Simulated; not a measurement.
# TiRh: one contact scaled

One table from this session's results is given with a row withheld; the runs are named, their logs left out.

Method: DFT r²SCAN, with the methods named in each step.

1 further run of the same task is left out (it didn't finish).

## The starting structure

The structure is tetragonal, space group P4/mmm (No. 123). The conventional cell has a = 2.988 Å, b = 2.988 Å, c = 3.350 Å, α = 90.00°, β = 90.00°, γ = 90.00°. Ti (site symmetry 4/mmm) is surrounded by 8 Rh at 2.70 Å and 4 Ti at 2.99 Å. Rh (site symmetry 4/mmm) has 8 Ti at 2.70 Å and 4 Rh at 2.99 Å as nearest neighbours.

As a file:

```xyz
2
Lattice="2.9880 0.0000 0.0000 0.0000 2.9880 0.0000 0.0000 0.0000 3.3500" Properties=species:S:1:pos:R:3 pbc="T T T"
Ti    1.4940    1.4940    1.6750
Rh    0.0000    0.0000    0.0000
```

Atoms are numbered in the order of the input: Ti1, Rh2.

The first run:

The input, input.yaml:

```yaml
crystal:
  lattice:
    - [2.988, 0.0, 0.0]
    - [0.0, 2.988, 0.0]
    - [0.0, 0.0, 3.35]
  atoms:
    - { symbol: Ti, position: [0.5, 0.5, 0.5] }
    - { symbol: Rh, position: [0.0, 0.0, 0.0] }
kpoints:
  mp_grid: { grid: [10, 10, 9] }
scf:
  occupations: { method: fermi_dirac, width: 0.05 }
hamiltonian:
  xc: r2scan
  pseudopotentials: { kind: all_electron, lapw: { basis_error: 0.001 } }
output:
  forces: true
  stress: true
  eigenvalues: true
  populations: true
```

Started as:

```sh
> dft run input.yaml --threads 1 --pin off --max-ram 2048MiB --backend cpu --events-out ev --progress --plain --runs-dir out
```

Among the steps run: The bond as given, LAPW; Shortest bond scaled by 1, crystal datasets; Shortest bond scaled by 0.82, LAPW; Shortest bond scaled by 0.82, crystal datasets; Shortest bond scaled by 0.76, LAPW; Shortest bond scaled by 0.76, crystal datasets; Shortest bond scaled by 0.64, LAPW; Shortest bond scaled by 0.58, LAPW.

One table of the session follows, with a row left open; its other results are not shown here.

| method | length (Å) | force along the bond (eV/Å) | pressure (GPa) | largest force (eV/Å) |
| --- | --- | --- | --- | --- |
| LAPW | 1.564 | 36.491 | 131.69 | 36.504 |
| LAPW | 1.726 | 17.165 | 74.79 | 17.176 |
| LAPW | 2.049 | 4.998 | 25.14 | 5.009 |
| LAPW | 2.211 | 2.632 | 11.96 | 2.647 |
| LAPW | 2.696 | ? | ? | ? |
| PAW | 1.564 | 36.661 | 131.37 | 36.673 |
| PAW | 1.726 | 16.820 | 73.58 | 16.831 |
| PAW | 2.049 | 5.020 | 25.19 | 5.031 |
| PAW | 2.211 | 2.644 | 11.99 | 2.659 |
| PAW | 2.696 | 0.000 | -3.14 | 0.000 |
| PAW (source dft) | 1.564 | 36.383 | 131.36 | 36.396 |
| crystal datasets | 2.049 | 4.999 | 25.14 | 5.010 |
| crystal datasets | 2.211 | 2.633 | 11.97 | 2.648 |
| crystal datasets | 2.696 | 0.000 | -3.16 | 0.000 |

Estimate the missing values for LAPW, 2.696.

As computed: force along the bond (eV/Å): 0.000; pressure (GPa): -3.13; largest force (eV/Å): 0.000.

To keep in mind: Warnings in the runs' records: gradients without spin orbit, crystal datasets made.

Timing: 14 timed runs behind this (inputs of 2 atoms) took 4.7 s to 2.3 min of wall time each (median 16 s), on one thread of AMD EPYC 9R45 (Zen 5). The hosts were shared, so the times are rough. The program was a development build.
